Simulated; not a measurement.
InBi: do energies and stresses tell the same story?

Computed with an electronic-structure code, DFT PBE, scalar-relativistic, plane waves, PAW.

Cutoff 420 eV; k points 8×8×10 on the computed 4-atom cell (Γ-centred); Gaussian smearing, width 0.10 eV; no spin polarisation.

Relaxed cell: P4/nmm, a = 4.969 Å, b = 4.969 Å, c = 5.053 Å, α = 90.00°, β = 90.00°, γ = 90.00°, 4 atoms in the primitive cell. Whether it is the stable form of this composition wasn't checked.

Energies at zero smearing and pressures from the stress tensor, at volumes with shape and atoms relaxed:
| V (Å³/atom) | E − E(first) (meV/atom) | P (GPa) |
| --- | --- | --- |
| 27.448 | 0.00 | 6.02 |
| 28.383 | -29.33 | 4.08 |
| 29.319 | -48.32 | 2.45 |
| 30.255 | -58.53 | 1.12 |
| 31.190 | -61.63 | -0.01 |
| 32.126 | -59.14 | -0.83 |
| 33.062 | -52.56 | -1.43 |
| 34.309 | -38.85 | -2.03 |

Question: Check P = −dE/dV between neighbouring volumes, and get the bulk modulus from the pressures alone.

Answer: With 1 eV/Å³ = 160.2 GPa:
```csv
middle V (Å³/atom),−ΔE/ΔV (GPa),mean P (GPa)
27.915,5.022,5.048
28.851,3.252,3.262
29.787,1.748,1.782
30.723,0.531,0.556
31.658,-0.425,-0.420
32.594,-1.127,-1.134
33.686,-1.760,-1.731
```

The two differ by 0.03 GPa at most. The mean of two end pressures misses the average over a step by about ΔV² P″/12, up to 0.03 GPa here; with that taken off 0.02 GPa remains. Around V = 31.190 Å³/atom, the two neighbours give B = −V ΔP/ΔV = 31.190 × 1.95 / 1.871 = 32.5 GPa, against B0 = 30.8 GPa from the Birch–Murnaghan fit of the energies.

Spin–orbit coupling is left out, which can shift energies with elements as heavy as these.

Wall-clock times with 4 atoms in the input, where recorded: PBE fixed-volume relaxation (7 runs), 84 s to 2.2 min each; PBE single point, 1.8 min; PBE cell relaxation, 2.4 min. They ran on one thread of Arm Neoverse V2. Launch command: `dft run input.yaml --threads 1 --pin off --max-ram 2560MiB --backend cpu --events-out ev --progress --plain --runs-dir out`. This isn't a like-for-like benchmark. The hosts were shared, and the program was a development build.
